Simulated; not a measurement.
A plane-wave DFT run (scalar-relativistic PAW potentials unless the input names others): input and command.

```yaml
crystal:
  lattice:
    - [0.0, 2.0329965946, 2.0329965946]
    - [2.0329965946, 0.0, 2.0329965946]
    - [2.0329965946, 2.0329965946, 0.0]
  atoms:
    - { symbol: Ge, position: [0.0, 0.0, 0.0] }
basis:
  ecutwfc: 420
kpoints:
  mp_grid: { grid: [18, 18, 18] }
hamiltonian:
  xc: pbe
scf:
  occupations: { method: fermi_dirac, width: 2.0 }
  max_iter: 75
output:
  forces: true
  eigenvalues: true
  stress: true
```

```bash
dft run input.yaml --threads 1 --pin off --max-ram 1331MiB --backend cpu --events-out ev --progress --plain --runs-dir out
```

Abridged log:
```
Basis set: ecut = 420 eV, 331 PW (Γ), exchange–correlation on 40×40×40 points (8 copies of the dense FFT grid, shifted against one another)
Bands: 18, of which v1, the nominal top of the filled ones, is band 7 counted from 1 (6 counted from 0)
Symmetry: 48 space group operations
k-points: 195 of 5832
SCF iter   1: F=—  HF=-4297.361876 eV  |F-HF|=—  |Δ(HF+E_count)|=         —  Δρ=4.31e-3  dr2=1.37e-3  ethr=1.77e-3  ⟨swp⟩=4.8  Hψ=16135  notcnv=0
SCF iter   2: F=—  HF=-4297.361906 eV  |F-HF|=—  |Δ(HF+E_count)|=   2.97e-5  Δρ=1.52e-3  dr2=1.16e-4  ethr=9.76e-6  ⟨swp⟩=2.5  Hψ=6199  notcnv=0
SCF iter   3: F=—  HF=-4297.361985 eV  |F-HF|=—  |Δ(HF+E_count)|=   7.90e-5  Δρ=7.70e-4  dr2=3.87e-5  ethr=8.26e-7  ⟨swp⟩=2.3  Hψ=4663  notcnv=0
SCF iter   4: F=—  HF=-4297.361993 eV  |F-HF|=—  |Δ(HF+E_count)|=   7.62e-6  Δρ=5.99e-5  dr2=3.24e-7  ethr=2.76e-7  ⟨swp⟩=2.0  Hψ=4931  notcnv=0
SCF iter   5: F=-4297.361992 eV  HF=-4297.361992 eV  |F-HF|=3.99e-9  |Δ(HF+E_count)|=   2.48e-7  Δρ=8.87e-6  dr2=6.54e-9  ethr=2.31e-9  ⟨swp⟩=2.1  Hψ=4973  notcnv=0
SCF iter   6: F=-4297.361992 eV  HF=-4297.361992 eV  |F-HF|=4.55e-12  |Δ(HF+E_count)|=   6.25e-9  Δρ=7.46e-8  dr2=8.68e-13  ethr=4.67e-11  ⟨swp⟩=1.0  Hψ=10792  notcnv=0
SCF 1 converged in 6 iterations: F = -4297.361992 eV  dr2 = 8.68e-13
SCF converged after 6 iterations
Free energy (F): -4297.361992 eV
Harris-Foulkes:  -4297.361992 eV  (|F-HF|=4.55e-12)
Internal energy: -4291.870957 eV  (E = F + TS)
E sigma→0 (E₀):  -4294.616475 eV
Entropy (-TS):   -5.491035 eV (-5491.035 meV/atom)
Fermi energy:    12.730468 eV
--- Forces (eV/Å), atoms counted from 1 ---
  atom   1  Ge     0.00000000     0.00000000     0.00000000
--- Stress (GPa, compression-positive) ---
       30.906429       0.000000       0.000000
        0.000000      30.906429       0.000000
        0.000000       0.000000      30.906429
  P = ⅓ Tr σ = 30.9064 GPa (309.064 kbar)
```

Task: What is wrong with this input?

Result: The fault is a smearing of electronvolts (scf.occupations: {"method": "gaussian", "width": 0.1} → {"method": "fermi_dirac", "width": 2.0}, the first being the value of the sound run). Setting it back cures it. The run converged all the same, with an energy at zero smearing 64.23 meV/atom below the reference's, pressure 30.91 GPa, largest force 0.000 eV/Å, no gap on the mesh, so convergence alone doesn't show that an input is right. A reference run from the same start on usual settings converged with pressure 13.14 GPa, largest force 0.000 eV/Å, no gap on the mesh.

Time and hardware: of two timed runs behind this, the shorter took 4.5 s of wall time and the longer 5 s, on one thread (processor not recorded). Of these: PBE single point, 4.5 s. The program was a development build.
